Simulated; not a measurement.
TiSe₂: stiffness from a series of strains

```xyz
3
Lattice="3.5360 0.0000 0.0000 -1.7680 3.0623 0.0000 0.0000 0.0000 6.0040" Properties=species:S:1:pos:R:3 pbc="T T T"
Ti    0.0000    0.0000    0.0000
Se    0.0000    2.0415    1.5322
Se    1.7680    1.0208    4.4718
```

Atoms are numbered in the order listed.

The cell is COD entry 1548816, which may be a prediction rather than a measurement; nothing was relaxed.

Theory: DFT, PBEsol, all-electron LAPW, scalar-relativistic.

Settings: a Γ-centred 12×12×6 k mesh, Fermi–Dirac smearing of 0.03 eV, basis error target 1 meV/atom, no spin polarisation.

The strain is applied along the Cartesian axes of the cell as listed (the other components stay zero). Fractional coordinates are held (clamped ions).

σ is the change of stress from the unstrained cell, whose pressure is -2.28 GPa (positive in compression); in σ tension is positive, so slopes are stress–strain coefficients at that pressure. In a metal the k mesh adds noise.

Only quantities that a quadratic follows smoothly over the whole series are listed; rougher ones are left out.

```
εxx = εyy  σzz (GPa)  σxx (GPa)
  -0.0300      -4.21      -5.94
  -0.0200      -2.63      -3.80
  -0.0100      -1.23      -1.83
   0.0000       0.00       0.00
   0.0100       1.06       1.69
   0.0300       2.84       4.66
```

Question: Fit the series and read off the stiffness at zero strain.

Answer: Least-squares fits y = p0 + p1 x + p2 x² to the rows give σzz (GPa): p1 = 117, p2 = -750; σxx (GPa): p1 = 176, p2 = -710. So C13 + C23 = 117 GPa and C11 + C12 = 176 GPa, for these axes.

Question: One run, at εxx = εyy = 0.0200, is withheld. Predict its row.

Answer: The fits give 2.04, 3.25; the run gave 2.00, 3.25.

Time and hardware: 7 timed runs behind this (inputs of 3 atoms) needed 59 to 80 s of wall time each (median 73 s), on one thread of various Arm Neoverse and Intel Xeon processors. Launch command: `dft run input.yaml --threads 1 --pin off --max-ram 6144MiB --backend cpu --events-out ev --progress --plain --runs-dir out`. The hosts were shared with other jobs. The program was a development build.
